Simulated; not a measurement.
Runs of the program on YSb. The structure is cubic, space group Fm-3m (No. 225). Conventional cell: a = 6.190 Å, b = 6.190 Å, c = 6.190 Å, α = 90.00°, β = 90.00°, γ = 90.00°. Around Sb (site symmetry m-3m) lie 6 Y at 3.10 Å. Y (site symmetry m-3m) is surrounded by 6 Sb at 3.10 Å.

| task | level | cell | smearing | gap on the mesh (eV) | pressure (GPa) | relaxed volume (Å³/atom) |
| --- | --- | --- | --- | --- | --- | --- |
| relaxation of cell and atoms | RPBE+D3(BJ) | relaxed | fermi-dirac 0.05 eV | none | 0.0 | 23.20 |
| relaxation of cell and atoms | PBE+D4 | relaxed | fermi-dirac 0.05 eV | none | 0.0 | (a) |
| single point | PBE | as given | gaussian 0.025 eV | none | 0.4 | - |
| relaxation of cell and atoms | PBEsol+D3(BJ) | relaxed | fermi-dirac 0.05 eV | none | 0.0 | 27.51 |
| single point | PBE | as given | gaussian 0.027 eV | none | 0.4 | - |
| single point | PBE | as given | gaussian 0.026 eV | none | 0.4 | - |
| relaxation of cell and atoms | PBEsol+D4 | relaxed | fermi-dirac 0.05 eV | none | 0.0 | (b) |
| relaxation of cell and atoms | PBE+D3(BJ) | relaxed | fermi-dirac 0.05 eV | none | 0.0 | 28.73 |
| single point | PBE | as given | gaussian 0.028 eV | none | 0.4 | - |

Alike in all rows: potentials or basis built-in PAW; no spin polarisation; k mesh 8 × 8 × 8; cutoff (eV) 420.

Problem. Fill in the values left out.

Solution. (a) 28.86; (b) 28.09.

Caveats: the plane-wave basis is chosen anew once the cell has moved, so the energies of steps on either side of that aren't comparable (some runs); pairwise dispersion overbinds metals, which lowers pressure and volume (some runs); the PAW data sets come from PBE, with cores solved anew for the run's functional, which leaves a small shift of forces and pressure (some runs); the volume moved by over 15 % (some runs); the volume moved by -22 % from the deposited cell, more than functionals usually miss (some runs).

A k mesh can miss the band edges, and the runs leave out spin-orbit coupling on Sb, Y.

A gap of «none» marks a metal or a gap under the smearing width.

Wall-clock times with 2 atoms in the input: PBE single point (4 runs), 0.73 to 0.96 s each; PBE+D4 cell relaxation, 3.8 s; PBEsol+D3(BJ) cell relaxation, 3.9 s; PBE+D3(BJ) cell relaxation, 3.9 s; PBEsol+D4 cell relaxation, 3.9 s; RPBE+D3(BJ) cell relaxation, 4.7 s. They ran on 2 threads of Arm Neoverse V2. Launch command: `dft run input.yaml --threads 2 --pin off --max-ram 5632MiB --backend cpu --events-out ev --progress --plain --runs-dir out`. This isn't a like-for-like benchmark. The hosts were shared with other jobs. The program was a development build.
